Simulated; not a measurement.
**RbCl under changes of volume**

One of the cells (30.488 Å³/atom); the others are scaled copies at fixed shape and fractional positions:

```
Rb Cl
1.0
     3.93597    0.00000    0.00000
     0.00000    3.93597    0.00000
     0.00000    0.00000    3.93597
Rb Cl
1 1
Direct
  0.00000 0.00000 0.00000
  0.50000 0.50000 0.50000
```

Measurements of this composition are mostly on another form, of space group No. 225.

| Quantity | Value |
| --- | --- |
| Program | unnamed code |
| Functional | PBE |
| Potentials or basis | all-electron LAPW, scalar-relativistic |
| Cutoff | 131 eV (chosen from the basis error) |
| Basis error allowed | 0.0005 eV/atom |
| k mesh | 7 × 7 × 7 |
| Occupations | fermi-dirac, width 0.05 eV |
| Spin | no spin polarisation |

| volume (Å³/atom) | energy over the lowest point (meV/atom) | pressure (GPa) | gap on the mesh (eV) |
| --- | --- | --- | --- |
| 28.658 | 22.84 | 2.4 | 5.29 |
| 29.268 | 14.68 | 1.9 | 5.18 |
| 29.878 | 8.53 | 1.4 | 5.08 |
| 30.488 | ? | ? | ? |
| 31.098 | 1.41 | 0.5 | 4.90 |
| 31.707 | 0.07 | 0.2 | 4.82 |
| 32.317 | 0.00 | -0.1 | 4.74 |

What does the run at 30.488 Å³/atom give?

Energy over the lowest point 4.17 meV/atom; pressure 0.9 GPa; gap on the mesh 4.99 eV.

Worked out: A Birch-Murnaghan fit of order 3 (a polynomial in V^(-2/3)) to the other rows has its minimum at 32.05 Å³/atom with B0 = V·E''(V) = 16.4 GPa and B' = 5.0. It gives 4.17 meV/atom at 30.488 Å³/atom, against the run's 4.17, and -dE/dV = 0.9 GPa, against 0.9. A straight line through the other rows of the gap, of slope -4.55 eV per unit of ln V, gives 5.00 eV, against the run's 4.99.

Energies are extrapolated to zero smearing.

Caveats: an odd mesh through Γ misses points on the zone boundary, where band edges often lie. Spin-orbit coupling on Rb is left out.

Run times: 7 timed runs behind this (PBE single point; inputs of 2 atoms) took 3 to 3.1 s of wall time each (median 3 s), on one thread of AMD EPYC 7R13 (Zen 3). Launch command: `dft run input.yaml --threads 1 --pin off --max-ram 2560MiB --backend cpu --events-out ev --progress --plain --runs-dir out`. The hosts were shared, and the program was a development build.
